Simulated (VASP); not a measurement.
The system is PdPt.

```
Pt Pd
1.0
     1.38340    0.79871    4.56037
    -1.38340    0.79871    4.56037
     0.00000   -1.59741    4.56037
Pt Pd
1 1
Direct
  0.50000 0.50000 0.50000
  0.00000 0.00000 0.00000
```

The cell comes from a database or a generator and needn't be the stable form of this composition.

```yaml
Program: VASP 6.6.1
Task: relaxation of cell and atoms
Functional: revPBE
Potentials_or_basis: VASP PAW PBE potentials, release 64 (Pt, Pd)
Cutoff: 600 eV
k_mesh: 11 × 11 × 11
Occupations: fermi-dirac, width 0.05 eV
Spin: no spin polarisation
```

At the start: pressure 7.1 GPa; volume 15.12 Å³/atom.

Where does the relaxation end?

Over 6 steps the energy falls by 11.3 meV/atom and the volume is 15.63 Å³/atom (+3.4 %); space group R-3m (No. 166, to 0.05 Å).

The path:
| step | energy change (eV) | largest force (eV/Å) | pressure (GPa) | volume (Å³) |
| --- | --- | --- | --- | --- |
| 1 | 0.0000 | 0.0000 | 7.13 | 30.23 |
| 2 | 0.0466 | 0.0000 | -10.26 | 33.27 |
| 3 | -0.0224 | 0.0000 | -0.14 | 31.29 |
| 4 | -0.0224 | 0.0000 | -0.02 | 31.26 |
| 5 | -0.0226 | 0.0000 | 0.01 | 31.26 |
| 6 | -0.0226 | 0.0000 | 0.02 | 31.25 |

Final structure:
```
Pt Pd
1.0
     1.40197    0.80943    4.59012
    -1.40197    0.80943    4.59012
     0.00000   -1.61886    4.59012
Pt Pd
1 1
Direct
  0.50000 0.50000 0.50000
  0.00000 0.00000 0.00000
```

Caveat: the PAW data sets were made with another functional, which shifts forces and pressure a little.

Cost: the revPBE cell relaxation behind this (2 atoms in its input) took 12 min on one MPI rank of AMD EPYC 7R43 (Zen 3). Command: `mpirun -np 1 vasp_std > vasp.out`. The host was shared with other jobs, which can slow a run.
